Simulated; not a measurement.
## Relaxation: Bi₂Pd

The input file (plane waves):

```yaml
crystal:
  lattice:
    - [6.42808695, 2.14437751, 0.0]
    - [6.42808695, -2.14437751, 0.0]
    - [1.24510127, 0.0, -5.57941801]
  atoms:
    - { symbol: Bi, position: [0.156, 0.156, 0.679] }
    - { symbol: Bi, position: [0.844, 0.844, 0.321] }
    - { symbol: Bi, position: [0.576, 0.576, 0.204] }
    - { symbol: Bi, position: [0.424, 0.424, 0.796] }
    - { symbol: Pd, position: [0.226, 0.226, 0.18] }
    - { symbol: Pd, position: [0.774, 0.774, 0.82] }
kpoints:
  mp_grid: { grid: [5, 5, 3], shift: [0, 0, 0] }
magnetization:
  spin_polarized: true
scf:
  occupations: { method: fermi_dirac }
  lower_state_search: "off"
hamiltonian:
  pseudopotentials: { kind: paw }
  xc: r2scan
  hubbard: { projectors: atomic, sites: [{ species: Pd, l: d, u_eff: 1.92 }] }
basis:
  ecutwfc: 500
  fft_grid_basis: typed
relax:
  max_steps: 80
  cell: { p_target: 0.0 }
  f_tol: 0.03
output:
  forces: true
  stress: true
  eigenvalues: true
  bader: true
  populations: true
  elf: true
  write_potential: true
  volumetric_format: npy
  dos:
    e_range: [-12, 8]
    de: 0.05
    projected: { site_lists: { Bi: [Bi], Pd: [Pd] } }
checkpoint:
  read: saved_state
```

The command:

```bash
dft run input.yaml --threads 2 --pin off --max-ram 4096MiB --backend cpu --events-out ev --progress --plain --runs-dir out
```

Origin of the cell: a database entry, scaled a little.

The smearing width isn't typed, so it takes its default of 0.1 eV.

The saved state is a converged single point of the same cell.

Steps («new basis» is an SCF on plane waves selected anew at the same cell):

```
step  ΔF (meV/atom)  max force component (eV/Å)  P (GPa)  volume (Å³)  SCF iterations   step was
   1            0.0                       0.352    -0.18       153.82               9   accepted
   2           -8.4                       0.105     0.35       153.18              10   accepted
   3           -9.7                       0.064    -0.36       153.68               9   accepted
   4          -10.2                       0.033    -0.02       153.10               8   accepted
   5          -10.5                       0.013     0.00       153.05               8   accepted
   6          -10.6                       0.006     0.02       152.97              10   accepted
   7          -10.6                       0.002     0.00       153.05               6   accepted
   8          -10.5                       0.002     0.00       153.05               7  new basis
```

Step 1, with forces in eV/Å:

```xyz
6
Lattice="6.428 2.144 0.000 6.428 -2.144 0.000 1.245 0.000 -5.579" Properties=species:S:1:pos:R:3:forces:R:3 pbc="T T T" step=1
Bi    2.851    0.000   -3.788    0.114    0.000   -0.081
Bi   11.250    0.000   -1.791   -0.114    0.000    0.081
Bi    7.659    0.000   -1.138   -0.086    0.000    0.037
Bi    6.442    0.000   -4.441    0.086    0.000   -0.037
Pd    3.130    0.000   -1.004   -0.013    0.000    0.352
Pd   10.972    0.000   -4.575    0.013    0.000   -0.352
```

Step 2, with forces in eV/Å:

```xyz
6
Lattice="6.393 2.138 -0.085 6.393 -2.138 -0.085 1.312 0.000 -5.622" Properties=species:S:1:pos:R:3:forces:R:3 pbc="T T T" step=2
Bi    2.976    0.000   -3.828   -0.060    0.000   -0.064
Bi   11.121    0.000   -1.965    0.060    0.000    0.064
Bi    7.557    0.000   -1.230   -0.018    0.000   -0.105
Bi    6.541    0.000   -4.563    0.018    0.000    0.105
Pd    3.080    0.000   -0.976   -0.085    0.000   -0.013
Pd   11.018    0.000   -4.817    0.085    0.000    0.013
```

Step 3, with forces in eV/Å:

```xyz
6
Lattice="6.359 2.150 -0.103 6.359 -2.150 -0.103 1.321 0.000 -5.641" Properties=species:S:1:pos:R:3:forces:R:3 pbc="T T T" step=3
Bi    2.968    0.000   -3.868    0.064    0.000   -0.002
Bi   11.070    0.000   -1.980   -0.064    0.000    0.002
Bi    7.507    0.000   -1.282    0.020    0.000    0.007
Bi    6.532    0.000   -4.565   -0.020    0.000   -0.007
Pd    3.047    0.000   -0.985   -0.050    0.000   -0.062
Pd   10.991    0.000   -4.863    0.050    0.000    0.062
```

Step 4, with forces in eV/Å:

```xyz
6
Lattice="6.341 2.152 -0.113 6.341 -2.152 -0.113 1.327 0.000 -5.633" Properties=species:S:1:pos:R:3:forces:R:3 pbc="T T T" step=4
Bi    2.982    0.000   -3.878    0.015    0.000    0.011
Bi   11.026    0.000   -1.982   -0.015    0.000   -0.011
Bi    7.479    0.000   -1.298    0.000    0.000   -0.017
Bi    6.528    0.000   -4.562    0.000    0.000    0.017
Pd    3.020    0.000   -0.995   -0.033    0.000   -0.015
Pd   10.988    0.000   -4.865    0.033    0.000    0.015
```

Step 8, with forces in eV/Å:

```xyz
6
Lattice="6.363 2.144 -0.096 6.363 -2.144 -0.096 1.316 0.000 -5.628" Properties=species:S:1:pos:R:3:forces:R:3 pbc="T T T" step=8
Bi    2.998    0.000   -3.872   -0.001    0.000   -0.001
Bi   11.045    0.000   -1.947    0.001    0.000    0.001
Bi    7.489    0.000   -1.289   -0.002    0.000   -0.001
Bi    6.553    0.000   -4.531    0.002    0.000    0.001
Pd    2.998    0.000   -0.987    0.000    0.000    0.000
Pd   11.044    0.000   -4.832    0.000    0.000    0.000
```

- Free energy lowered by: 10.5 meV/atom
- Volume change: -0.49 %
- Final pressure: 0.00 GPa
- Relaxation steps listed: 8

Caveats: no spin-orbit coupling, though heavy elements are present; spin is on but no moment was typed; the k mesh is coarse if the cell is a metal; the relaxation held the start's symmetry, so the end may be a saddle point.

It ran for 3.3 min on 2 threads of Arm Neoverse V1, with other jobs on the host, peak memory 1.3 GiB, from a saved density.
